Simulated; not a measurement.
Put Ta2Ni in Pn-3m (No. 224): Ta on 4c; Ni on 2a.

These are results of DFT PBE, scalar-relativistic, plane waves, PAW, not measurements. Cutoff 420 eV, Γ-centred mesh, Gaussian smearing, no spin polarisation.

The zero of energy is the elements' standard structures at the same level; no fitted shifts are applied.

Q: Give the relaxed lattice parameters and positions.

A:

Space group Pn-3m:1 (No. 224). a = 5.125 Å, b = 5.125 Å, c = 5.125 Å, α = 90.00°, β = 90.00°, γ = 90.00°
```csv
atom,site,symmetry,x,y,z
Ta,4c,.-3m,0.7500,0.7500,0.7500
Ni,2a,-43m,0.0000,0.0000,0.0000
```

It has the cuprite type. Ta has 2 Ni at 2.22 Å and 12 Ta at 3.62 Å; Ni has 4 Ta at 2.22 Å.

Q: And its energy and gap?

A: The energy over the elements is +1.94 eV/atom and the gap on the 8×8×8 mesh of the 6-atom cell is 0 eV (a metal). A positive value: parting into the elements would lower its energy.

The last run used Gaussian smearing of 0.10 eV. These runs have no spin–orbit coupling, which can matter for Ta. Trial moments died out on the coarse mesh, so the last step has no spin; another magnetic start might hold. A structure relaxed within its symmetry needn't be a true minimum. Another cell of Ta2Ni relaxed alike, in I4/mcm (a cell as deposited in COD), lies 2.19 eV/atom lower, so this cell isn't the stable form at this level.

Wall time of the runs with 6 atoms in the input, where recorded: PBE single point, 8.3 s; PBE cell relaxation (3 runs), 39 s to 1.7 min each. They ran on one thread of Intel Xeon Platinum 8488C (Sapphire Rapids). This isn't a like-for-like benchmark. The hosts were shared, and the program was a development build.
